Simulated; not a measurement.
**K₃NaS₂O₈: field gradients at two levels of theory**

Cell: a computed structure from the Materials Project (it need not be an observed phase), its atoms then relaxed with PBE in this cell.

Space group P-3m1 (No. 164); a = 5.7654, c = 7.4123 Å, γ = 120.00°.

```csv
site,Wyckoff,site symmetry,x,y,z
K1,2d,3m.,0.3333,0.6667,0.1795
K2,1b,-3m.,0.0000,0.0000,0.5000
Na,1a,-3m.,0.0000,0.0000,0.0000
S,2d,3m.,0.6667,0.3333,0.2669
O7,6i,.m.,0.1920,0.8080,0.8043
O13,2d,3m.,0.6667,0.3333,0.4661
```

One atom of each set is listed.

First run. Method: Kohn–Sham DFT, PBE, plane waves and PAW, scalar-relativistic, 420 eV cutoff, Γ-centred 5×5×3 k-points, Fermi–Dirac smearing 0.02 eV.

```
site  V_zz (10²¹ V/m²)     η
  K1              0.24  0.00
  K2             -0.88  0.00
  Na             0.028  0.00
   S             -1.34  0.00
  O7             13.61  0.01
 O13             13.30  0.00
```

Second run. The same atoms and settings, except that the functional is LDA.

Problem. What does the second run give?

Solution. 

```json
{"site": "K1", "V_zz": "0.25", "η": "0.00", "change of V_zz": "+0.01"}
{"site": "K2", "V_zz": "-0.82", "η": "0.00", "change of V_zz": "+0.06"}
{"site": "Na", "V_zz": "0.045", "η": "0.00", "change of V_zz": "+0.02"}
{"site": "S", "V_zz": "-1.34", "η": "0.00", "change of V_zz": "0.00"}
{"site": "O7", "V_zz": "13.22", "η": "0.02", "change of V_zz": "-0.39"}
{"site": "O13", "V_zz": "12.91", "η": "0.00", "change of V_zz": "-0.39"}
```

The largest change of V_zz is on O7, from 13.61 to 13.22. In per cent, |V_zz| changes by -7 on K, 0 on S, -3 on O (all sites that start above 0.5).

For the second run: At this cell the LDA pressure is -6 GPa, so with LDA the cell would shrink if it were relaxed. The largest force is 0.7 eV/Å, so the atoms aren't at the calculated equilibrium and relaxing them would move these values.

Timing: of two timed runs behind this (inputs of 14 atoms), the shorter needed 8.5 s of wall time and the longer 31 s, on one thread of Intel Xeon 6975P-C (Granite Rapids). Launch command: `dft run input.yaml --threads 1 --pin off --max-ram 2560MiB --backend cpu --events-out ev --progress --plain --runs-dir out`. The hosts were shared, and the program was a development build.
